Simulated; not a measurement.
Li13In3, one structure, two calculations

Cell: a computed structure from the Materials Project (it need not be an observed phase).

Space group Fd-3m:1 (No. 227); a = 13.2158 Å.

```csv
site,Wyckoff,site symmetry,x,y,z
Li1,8b,-43m,0.0000,0.0000,0.5000
Li3,16c,.-3m,0.6250,0.6250,0.1250
Li7,32e,.3m,0.3693,0.3693,0.8693
Li15,48f,2.mm,0.5000,0.2532,0.0000
In27,8a,-43m,0.5000,0.5000,0.0000
In29,16d,.-3m,0.1250,0.1250,0.6250
```

One atom of each set is listed; the run and its k-mesh use a cell of 32 atoms with edges of 9.34, 9.34, 9.34 Å.

First run. Computed with an electronic-structure code: DFT, PBE, plane waves and PAW, scalar-relativistic, 420 eV cutoff, Γ-centred 4×4×4 k-points, Fermi–Dirac smearing 0.05 eV.

```
site  V_zz (10²¹ V/m²)     η
 Li3             -0.18  0.00
 Li7            -0.043  0.00
Li15              0.13  0.39
In29              7.08  0.00
```

Second run. The same atoms and settings, except that the functional is r2SCAN, the cutoff is 500 eV and the mesh is 5×5×5.

Task: What does the second run give?

Result: 

```csv
site,V_zz,η,change of V_zz
Li3,-0.20,0.00,-0.02
Li7,-0.048,0.00,0.00
Li15,0.15,0.38,+0.02
In29,7.94,0.00,+0.86
```

The largest change of V_zz is on In29, from 7.08 to 7.94. In per cent, |V_zz| changes by +12 on In (all sites that start above 2). Sites without a gradient aren't listed.

Without spin–orbit coupling (the program notes it for In) the gradients can shift by some per cent, and by up to a factor of two, as the program warns. With these PAW files V_zz is typically within 2 to 3 % of all-electron values, but misses above 10 % occur on Li.

Timing: of two timed runs behind this (inputs of 32 atoms), the shorter took 72 s of wall time and the longer 2.9 min, on one thread of Arm Neoverse V1. Launch command: `dft run input.yaml --threads 1 --pin off --max-ram 2560MiB --backend cpu --events-out ev --progress --plain --runs-dir out`. The hosts were shared, and the program was a development build.
